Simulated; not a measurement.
# SrPd2: competing structures

All numbers below come from DFT PBE, scalar-relativistic, plane waves, PAW. All cells share a 420 eV cutoff and Γ-centred k meshes spaced at most 0.3 Å⁻¹ (0.19 for metals, 2π included).

All energies are static (0 K, no zero-point motion). Larger cells and other orderings weren't all tried, so the list isn't exhaustive. The k mesh leaves about 4 meV/atom of noise in metals. No run is spin-polarised.

| # | started from | space group | atoms | V (Å³/atom) | ΔE (meV/atom) | gap on mesh (eV) |
| --- | --- | --- | --- | --- | --- | --- |
| 1 | database cell | Fd-3m (No. 227) | 6 | 20.8 | 0 | 0.00 |
| 2 | ThSi2 type | I4_1/amd (No. 141) | 6 | 24.8 | 187 | 0.00 |
| 3 | marcasite type, changed | I4/mmm (No. 139) | 3 | 22.2 | 305 | 0.00 |

The lowest structure: Space group Fd-3m (No. 227), cubic, a = 7.931 Å. Sr is coordinated by 12 Pd at 3.29 Å and 4 Sr at 3.43 Å; Pd has 6 Pd at 2.80 Å and 6 Sr at 3.29 Å. Its energy against the elements is -0.64 eV/atom. The zero of energy is the lowest elemental structures computed at the same level; no fitted shifts are applied.

Space group Fd-3m:1 (No. 227). a = 7.931 Å, b = 7.931 Å, c = 7.931 Å, α = 90.00°, β = 90.00°, γ = 90.00°
| atom | site | symmetry | x | y | z |
| --- | --- | --- | --- | --- | --- |
| Sr | 8b | -43m | 0.0000 | 0.0000 | 0.5000 |
| Pd | 16c | .-3m | 0.1250 | 0.1250 | 0.1250 |

The second: Space group I4_1/amd (No. 141), tetragonal, a = 4.353 Å, c = 15.685 Å. Sr has 12 Pd at 3.34–3.41 Å; around Pd lie 3 Pd at 2.55–2.58 Å.

Cost: 8 of the runs behind this took 2.9 s to 12 min of wall time each (median 31 s), on 1 to 2 threads of various Arm Neoverse and Intel Xeon processors (where recorded). Launch command of the longest: `dft run input.yaml --threads 1 --pin off --max-ram 2560MiB --backend cpu --events-out ev --progress --plain --runs-dir out`. Some hosts were shared with other jobs. The program was a development build.
